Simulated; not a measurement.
# TiS (P-6m2): convergence with wavefunction cutoff

Aim: find how far wavefunction cutoff must go before the results for TiS settle, at r2SCAN. This setting moves, with any that are tied to it; all else stays.

All numbers are computed with an electronic-structure code; they aren't measurements. Logs are shortened: lines on timing, memory, paths and dates and some standing lists are left out, and cuts for length are marked.

## 1. Starting point

Symmetry: P-6m2, No. 187, hexagonal system. Conventional cell: a = 3.267 Å, b = 3.267 Å, c = 3.217 Å, α = 90.00°, β = 90.00°, γ = 120.00°. Ti (site symmetry -6m2) has 6 S at 2.48 Å as nearest neighbours. S (site symmetry -6m2) is surrounded by 6 Ti at 2.48 Å.

The cell comes from a database or a generator and needn't be the stable form of this composition.

## 2. With wavefunction cutoff 200 eV

input.yaml reads:

```yaml
crystal:
  lattice:
    - [3.2671707815, 0.0, 0.0]
    - [-1.6335853908, 2.8294528953, 0.0]
    - [0.0, 0.0, 3.21706211]
  atoms:
    - { symbol: Ti, position: [0.6666666667, 0.3333333333, 0.0] }
    - { symbol: S, position: [0.0, 0.0, 0.5] }
hamiltonian:
  xc: r2scan
  pseudopotentials: { kind: paw }
kpoints:
  mp_grid: { grid: [8, 8, 7] }
scf:
  occupations: { method: fermi_dirac, width: 0.1 }
output:
  forces: true
  stress: true
  eigenvalues: true
basis:
  ecutwfc: "200 eV"
```

Potentials or basis: built-in PAW.

The run is started by

```console
$ dft run input.yaml --threads 2 --pin off --max-ram 5632MiB --backend cpu --events-out ev --progress --plain --runs-dir out
```

Wall time 1.9 s (2 threads of Intel Xeon at 2.50GHz (Skylake/Cascade Lake), shared host); peak memory 0.3 GiB.

Results:

| Item | Value |
| --- | --- |
| Free energy | -3407.9488 eV |
| Pressure | -12.1 GPa |
| Band gap on the k mesh | none (metal or under the smearing width) |

## 3. With wavefunction cutoff 250 eV

Edit input.yaml of step 2 so:

```diff
@@ -20,2 +20,2 @@
 basis:
-  ecutwfc: "200 eV"
+  ecutwfc: "250 eV"
```

Potentials or basis: built-in PAW.

The run is started by

```console
$ dft run input.yaml --threads 2 --pin off --max-ram 5632MiB --backend cpu --events-out ev --progress --plain --runs-dir out
```

Wall time 2.5 s (2 threads of Intel Xeon at 2.50GHz (Skylake/Cascade Lake), shared host); peak memory 0.32 GiB.

Results:

- Free energy: -3412.4706 eV
- Pressure: 3.2 GPa
- Band gap on the k mesh: none (metal or under the smearing width)

## 4. With wavefunction cutoff 300 eV

Edit input.yaml of step 3 so:

```diff
@@ -20,2 +20,2 @@
 basis:
-  ecutwfc: "250 eV"
+  ecutwfc: "300 eV"
```

The run is started by

```console
$ dft run input.yaml --threads 2 --pin off --max-ram 5632MiB --backend cpu --events-out ev --progress --plain --runs-dir out
```

Wall time 3.1 s (2 threads of Intel Xeon at 2.50GHz (Skylake/Cascade Lake), shared host); peak memory 0.34 GiB.

Results:

```
Free energy            : -3413.3909 eV
Pressure               : -0.5 GPa
Band gap on the k mesh : none (metal or under the smearing width)
```

## 5. With wavefunction cutoff 350 eV

Edit input.yaml of step 4 so:

```diff
@@ -20,2 +20,2 @@
 basis:
-  ecutwfc: "300 eV"
+  ecutwfc: "350 eV"
```

The run is started by

```console
$ dft run input.yaml --threads 2 --pin off --max-ram 5632MiB --backend cpu --events-out ev --progress --plain --runs-dir out
```

Wall time 3.1 s (2 threads of Intel Xeon at 2.50GHz (Skylake/Cascade Lake), shared host); peak memory 0.34 GiB.

What came out:

```yaml
Free_energy: -3413.4969 eV
Pressure: -0.4 GPa
Band_gap_on_the_k_mesh: none (metal or under the smearing width)
```

## 6. With wavefunction cutoff 400 eV

Edit input.yaml of step 5 so:

```diff
@@ -20,2 +20,2 @@
 basis:
-  ecutwfc: "350 eV"
+  ecutwfc: "400 eV"
```

Potentials or basis: built-in PAW.

The run is started by

```console
$ dft run input.yaml --threads 2 --pin off --max-ram 5632MiB --backend cpu --events-out ev --progress --plain --runs-dir out
```

Wall time 3.7 s (2 threads of Intel Xeon at 2.50GHz (Skylake/Cascade Lake), shared host); peak memory 0.38 GiB.

It converged, with:

| Quantity | Value |
| --- | --- |
| Free energy | -3413.5047 eV |
| Pressure | -0.4 GPa |
| Band gap on the k mesh | none (metal or under the smearing width) |

## 7. With wavefunction cutoff 450 eV

Edit input.yaml of step 6 so:

```diff
@@ -20,2 +20,2 @@
 basis:
-  ecutwfc: "400 eV"
+  ecutwfc: "450 eV"
```

The run is started by

```console
$ dft run input.yaml --threads 2 --pin off --max-ram 5632MiB --backend cpu --events-out ev --progress --plain --runs-dir out
```

Run time: 3.8 s. Hardware: 2 threads of Intel Xeon at 2.50GHz (Skylake/Cascade Lake), shared host; peak memory 0.38 GiB.

The run converged. Its results:

* Free energy: -3413.5064 eV
* Pressure: -0.4 GPa
* Band gap on the k mesh: none (metal or under the smearing width)

## 8. With wavefunction cutoff 500 eV

Edit input.yaml of step 7 so:

```diff
@@ -20,2 +20,2 @@
 basis:
-  ecutwfc: "450 eV"
+  ecutwfc: "500 eV"
```

The run is started by

```console
$ dft run input.yaml --threads 2 --pin off --max-ram 5632MiB --backend cpu --events-out ev --progress --plain --runs-dir out
```

It took 4.6 s on 2 threads of Intel Xeon at 2.50GHz (Skylake/Cascade Lake), shared host; peak memory 0.39 GiB.

It converged, with:

| Item | Value |
| --- | --- |
| Free energy | -3413.5083 eV |
| Pressure | -0.4 GPa |
| Band gap on the k mesh | none (metal or under the smearing width) |

## 9. With wavefunction cutoff 600 eV

Edit input.yaml of step 8 so:

```diff
@@ -20,2 +20,2 @@
 basis:
-  ecutwfc: "500 eV"
+  ecutwfc: "600 eV"
```

Potentials or basis: built-in PAW.

The run is started by

```console
$ dft run input.yaml --threads 2 --pin off --max-ram 5632MiB --backend cpu --events-out ev --progress --plain --runs-dir out
```

Wall time 6.3 s (2 threads of Intel Xeon at 2.50GHz (Skylake/Cascade Lake), shared host); peak memory 0.43 GiB.

Results (log left out):

```yaml
Free_energy: -3413.5107 eV
Pressure: -0.3 GPa
Band_gap_on_the_k_mesh: none (metal or under the smearing width)
```

## 10. With wavefunction cutoff 800 eV

Edit input.yaml of step 9 so:

```diff
@@ -20,2 +20,2 @@
 basis:
-  ecutwfc: "600 eV"
+  ecutwfc: "800 eV"
```

Potentials or basis: built-in PAW.

The run is started by

```console
$ dft run input.yaml --threads 2 --pin off --max-ram 5632MiB --backend cpu --events-out ev --progress --plain --runs-dir out
```

What it wrote:

```text
Warning: RAYON_NUM_THREADS=2 ignored (pool sized by the plan → 2); use --threads N
Engine: dft, x86_64-unknown-linux-gnu
Pseudopotentials: kind: paw
Pseudopotential: Ti, paw, valence charge 12, recommended cutoff 500 eV (meta_gga), Ti.paw
Pseudopotential: S, paw, valence charge 6, recommended cutoff 500 eV (meta_gga), S.paw
Functional definition: r2SCAN
  parameter k0 = 0.174
  parameter k1 = 0.065
  parameter a1 = 4.9479
  exchange = r2scan_x(k0 = k0, k1 = k1, a1 = a1)
  correlation = r2scan_c
Crystal: 2 atoms, lattice volume = 29.740 Å³
Basis set: ecut = 800 eV, 1533 PW (Γ), exchange–correlation on 128×128×120 points (64 copies of the dense FFT grid, shifted against one another)
Bands: 13, of which v1, the nominal top of the filled ones, is band 9 counted from 1 (8 counted from 0)
Symmetry: 12 space group operations
Space group: P-6m2 (ITA 187), of the structure as read, at distance tolerance 3.1e-5 Å
k-points: 40 of 448 (time reversal used)
Non-local potential: Ti, projectors of the file, l = 0: 3, l = 1: 2, l = 2: 3, l = 3: 1
Non-local potential: S, projectors of the file, l = 0: 2, l = 1: 2, l = 2: 2
PAW form: soft (Blöchl's): semilocal exchange-correlation on the pseudo side does not see the compensation charge
PAW frozen core: Ti, regenerated for the run's functional (the file was generated under x = pbe(κ = 0.804, μ = 0.2195149727645171), c = pbe(β = 0.06672455060314922))
PAW frozen core: S, regenerated for the run's functional (the file was generated under x = pbe(κ = 0.804, μ = 0.2195149727645171), c = pbe(β = 0.06672455060314922))
PAW one-centre angular grid: Ti, 590 points (default); XC on 160 Gauss nodes
PAW one-centre angular grid: S, 302 points (default); XC on 160 Gauss nodes
Initial density: superposition of atomic densities (neutral atoms: chi_scale 0, normalization atom), corrected by the library's trained network
Initial wavefunctions: pseudopotential atomic-orbital guess
Functional: x = r2scan, c = r2scan; τ floored in thin density (d = 2e-4 eV/Å³)
SCF iter   1: F=—  HF=-3413.451686 eV  |F-HF|=—  |Δ(HF+E_count)|=         —  Δρ=1.77e-2  dr2=9.92e-2  dr2_τ=2.24e-2  ethr=1.77e-3  ⟨swp⟩=5.0  Hψ=3024  notcnv=0
preconditioner: auto → none  [metal: Δε(μ)=0.157 eV  Ē_g=8.774 eV  σ=0.100 eV  W_gap=0.37  n_scr=8 (ndim 8)  ℏωp=21.5 eV  f_vac=0.000  D(μ)=0.39/eV (n_scr^D=0)  sad-step TF]
SCF iter   2: F=—  HF=-3413.509379 eV  |F-HF|=—  |Δ(HF+E_count)|=   5.77e-2  Δρ=5.25e-3  dr2=5.43e-3  dr2_τ=1.25e-3  ethr=5.51e-4  ⟨swp⟩=3.0  Hψ=1321  notcnv=0
SCF iter   3: F=—  HF=-3413.511465 eV  |F-HF|=—  |Δ(HF+E_count)|=   2.09e-3  Δρ=2.23e-3  dr2=6.62e-4  dr2_τ=9.57e-5  ethr=3.02e-5  ⟨swp⟩=2.9  Hψ=839  notcnv=0
SCF iter   4: F=—  HF=-3413.512315 eV  |F-HF|=—  |Δ(HF+E_count)|=   8.50e-4  Δρ=7.74e-4  dr2=2.39e-4  dr2_τ=1.18e-5  ethr=3.68e-6  ⟨swp⟩=2.2  Hψ=763  notcnv=0
SCF iter   5: F=—  HF=-3413.512294 eV  |F-HF|=—  |Δ(HF+E_count)|=   2.05e-5  Δρ=1.45e-4  dr2=4.46e-6  dr2_τ=2.40e-7  ethr=1.33e-6  ⟨swp⟩=2.0  Hψ=692  notcnv=0
SCF iter   6: F=—  HF=-3413.512295 eV  |F-HF|=—  |Δ(HF+E_count)|=   8.46e-7  Δρ=1.70e-5  dr2=6.69e-8  dr2_τ=5.57e-9  ethr=5.56e-10  ⟨swp⟩=3.5  Hψ=2294  notcnv=0
SCF iter   7: F=-3413.512295 eV  HF=-3413.512295 eV  |F-HF|=2.98e-9  |Δ(HF+E_count)|=   8.32e-9  Δρ=5.45e-6  dr2=1.02e-8  dr2_τ=3.54e-10  ethr=3.72e-10  ⟨swp⟩=2.1  Hψ=1976  notcnv=0
SCF 1 converged in 7 iterations: F = -3413.512295 eV  dr2 = 1.02e-8
SCF converged after 7 iterations
Free energy (F): -3413.512295 eV
Harris-Foulkes:  -3413.512295 eV  (|F-HF|=2.98e-9)
Internal energy: -3413.497361 eV  (E = F + TS)
E sigma→0 (E₀):  -3413.504828 eV
Entropy (-TS):   -0.014934 eV (-7.467 meV/atom)
Fermi energy:    13.690770 eV
--- Per-component energies (eV) ---
  E_band       = -146.630202
  E_kinetic    = 383.897267
  E_local      = -926.211164  (includes V_loc(G=0)·N_el)
  E_nonlocal   = 35.366168
  E_hartree    = 381.487173
  E_xc         = -187.158421
  E_vxc        = -230.640913  (∫ρ·V_xc dr)
  E_paw        = -1666.491941  (= ΣΔE_a)
  E_vpaw       = -185.517172  (= ΣTr[D̂ρ^β])
  E_aug_tail   = -0.000000  (compensation charges beyond the density's cutoff)
  E_vtau       = 13.500961  (kinetic-family band-sum trace: ∫τ·v_τ [+ j·A + Jᵃ·Aᵃ] dr)
  E_ewald      = -1434.023219
  E_core_change = -0.363224  (= ΣΔE_core)
  E_smearing   = -0.014934  (= −TS)
  E_closure    = 0.000000  (closes the sum)
  Σ components = -3413.512295   (vs F -3413.512295, Δ=0.00e0)
--- Forces (eV/Å), atoms counted from 1 ---
  atom   1  Ti     0.00000000     0.00000000    -0.00000000
  atom   2  S      0.00000000     0.00000000    -0.00000000
  max |Σ_I F_I| component: 2.78e-17 eV/Å
--- Stress (GPa, compression-positive) ---
       -0.127864       0.000000      -0.000000
        0.000000      -0.127864       0.000000
       -0.000000       0.000000      -0.789263
  P = ⅓ Tr σ = -0.3483 GPa (-3.483 kbar)
--- Band table (eV; the first three rows and the last of 40) ---
  k-point 0: bands = ["-46.0710", "-21.3234", "-21.1579", "-21.1579", "-2.9599", "10.2348", "10.2348", "10.6211", "11.4342", "15.0910", "15.0910", "16.3540", "16.3540"]
  k-point 1: bands = ["-46.0683", "-21.3602", "-21.1548", "-21.1548", "-2.7332", "8.8958", "10.3508", "10.3508", "12.7508", "14.4582", "14.4582", "16.6666", "16.6666"]
  k-point 2: bands = ["-46.0621", "-21.4418", "-21.1476", "-21.1476", "-2.1535", "6.8512", "10.6102", "10.6102", "13.7700", "13.7700", "14.1382", "16.4078", "16.4078"]
  k-point 39: bands = ["-46.0336", "-21.4449", "-21.3018", "-21.2464", "-0.5701", "6.9415", "7.1898", "8.5074", "13.2995", "15.7440", "16.1830", "16.6098", "17.5822"]
```

It took 7.8 s on 2 threads of Intel Xeon at 2.50GHz (Skylake/Cascade Lake), shared host; peak memory 0.5 GiB.

What came out:

| Quantity | Value |
| --- | --- |
| Free energy | -3413.5123 eV |
| Pressure | -0.3 GPa |
| Band gap on the k mesh | none (metal or under the smearing width) |

## 11. Summary

| wavefunction cutoff | energy less the tightest run, at zero smearing (meV/atom) | pressure (GPa) | SCF cycles | CPU time (s) | peak memory (GiB) |
| --- | --- | --- | --- | --- | --- |
| 200 eV | 2781.30 | -12.05 | 7 | 3.3 | 0.3 |
| 250 eV | 520.85 | 3.15 | 7 | 4.4 | 0.32 |
| 300 eV | 60.73 | -0.50 | 7 | 4.9 | 0.34 |
| 350 eV | 7.70 | -0.37 | 7 | 5.5 | 0.34 |
| 400 eV | 3.78 | -0.36 | 7 | 6.6 | 0.38 |
| 450 eV | 2.97 | -0.36 | 7 | 6.9 | 0.38 |
| 500 eV | 1.98 | -0.36 | 7 | 8.3 | 0.39 |
| 600 eV | 0.79 | -0.34 | 7 | 11 | 0.43 |
| 800 eV | 0.00 | -0.35 | 7 | 15 | 0.5 |

Against the tightest run, the energy stays within 1 meV/atom from 600 eV on; the pressure stays within 0.1 GPa from 350 eV on. The tightest run that finished is the yardstick and may itself not be fully converged.

Caveats: the PAW data sets come from PBE, with cores solved anew for the run's functional, which leaves a small shift of forces and pressure.
